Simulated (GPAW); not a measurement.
Crystal: BaTiO3.

```
Ba Ti O
1.0
     3.99980    0.00000    0.00000
     0.00000    3.99980    0.00000
     0.00000    0.00000    4.01800
Ba Ti O
1 1 3
Direct
  0.00000 0.00000 0.00000
  0.50000 0.50000 0.49000
  0.00000 0.50000 0.51700
  0.50000 0.00000 0.51700
  0.50000 0.50000 0.01900
```

```yaml
Program: GPAW 26.7.0
Task: relaxation of cell and atoms
Functional: BLYP
Potentials_or_basis: PAW data sets generated in the run's folder for this functional
Cutoff: 800 eV
Basis: pw
k_mesh: 4 × 4 × 4
Occupations: fermi-dirac, width 0.05 eV
Spin: no spin polarisation
```

At the start: pressure 9.2 GPa; volume 12.86 Å³/atom.

**Question.** How do energy, volume and symmetry change on relaxing?

**Answer.** Over 19 steps the energy falls by 41.7 meV/atom and the volume is 14.34 Å³/atom (+11.5 %); space group P4mm (No. 99, to 0.05 Å).

Step by step:
```csv
step,energy change (eV),largest force (eV/Å),pressure (GPa),volume (Å³)
1,0.0000,0.2818,9.17,64.28
2,-0.0243,0.2738,8.08,64.69
3,-0.1327,0.2842,0.37,68.18
4,-0.1385,0.2401,-0.45,68.73
5,-0.1440,0.1387,-0.89,69.22
6,-0.1490,0.1477,-0.73,69.42
7,-0.1548,0.2965,-0.10,69.35
8,-0.1635,0.4167,0.94,69.05
9,-0.1721,0.3403,1.50,68.91
10,-0.1820,0.1826,1.29,69.25
11,-0.1929,0.1446,0.42,70.13
12,-0.1994,0.1403,-0.31,71.06
13,-0.2030,0.1277,-0.60,71.71
14,-0.2059,0.1124,-0.57,72.17
15,-0.2075,0.0943,-0.30,72.33
16,-0.2081,0.0734,-0.05,72.20
17,-0.2084,0.0398,0.17,71.92
18,-0.2083,0.0191,0.16,71.73
19,-0.2083,0.0083,0.06,71.71
```

Final structure:
```
Ba Ti O
1.0
     3.98951    0.00000    0.00000
     0.00000    3.98951    0.00000
     0.00000    0.00000    4.50518
Ba Ti O
1 1 3
Direct
  0.00000 0.00000 0.96842
  0.50000 0.50000 0.45983
  0.00000 0.50000 0.52649
  0.50000 0.00000 0.52649
  0.50000 0.50000 0.06202
```

Caveat: the k mesh is coarse; the real-space grid changes only in steps as the cell moves; the volume moved by +12 % from the deposited cell, more than functionals usually miss.

Time and hardware: the BLYP cell relaxation behind this (5 atoms in its input) needed 12 min of wall time on one thread of Intel Xeon Platinum 8375C (Ice Lake). The host was shared, so the time is rough.
